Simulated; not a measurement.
Write the native input for the program that does the following.

* Task: single point
* Functional: PBEsol
* Potentials or basis: built-in PAW
* Cutoff: 420 eV (not typed: the program's choice for these potentials)
* k mesh: 8 × 8 × 8
* Occupations: gaussian, width 0.1 eV
* Spin: no spin polarisation

Crystal: Ga2AsP.

```
As Ga P
1.0
     1.96511    1.13456    6.41726
    -1.96511    1.13456    6.41726
     0.00000   -2.26911    6.41726
As Ga P
1 2 1
Cartesian
  0.0000 0.0000 16.8466
  0.0000 0.0000 9.5779
  0.0000 0.0000 0.0471
  0.0000 0.0000 7.2190
```

The cell comes from a database or a generator and needn't be the stable form of this composition.

These files were run (other wordings do the same):

input.yaml

```yaml
crystal:
  lattice:
    - [1.965109438, 1.134556463, 6.4172648725]
    - [-1.965109438, 1.134556463, 6.4172648725]
    - [0.0, -2.269112926, 6.4172648725]
  atoms:
    - { symbol: As, position: [0.87506653, 0.87506653, 0.87506653] }
    - { symbol: Ga, position: [0.49750896, 0.49750896, 0.49750896] }
    - { symbol: Ga, position: [0.0024443, 0.0024443, 0.0024443] }
    - { symbol: P, position: [0.37498022, 0.37498022, 0.37498022] }
hamiltonian:
  xc: pbesol
  pseudopotentials: { kind: paw }
kpoints:
  mp_grid: { grid: [8, 8, 8] }
scf:
  occupations: { method: gaussian, width: 0.1 }
output:
  forces: true
  stress: true
  eigenvalues: true
```

Potentials or basis: built-in PAW.

The run is started by

```console
$ dft run input.yaml --threads 2 --pin off --max-ram 5632MiB --backend cpu --events-out ev --progress --plain --runs-dir out
```

It gave:

```
Pressure               : -0.4 GPa
Largest force          : 0.023 eV/Å
Band gap on the k mesh : 0.93 eV, direct
```

Caveat: the PAW data sets come from PBE, with cores solved anew for the run's functional, which leaves a small shift of forces and pressure.

Run time: 3.6 s on 2 threads of Intel(R) Xeon(R) 6975P-C (Granite Rapids), with other jobs on the host, peak memory 0.48 GiB.
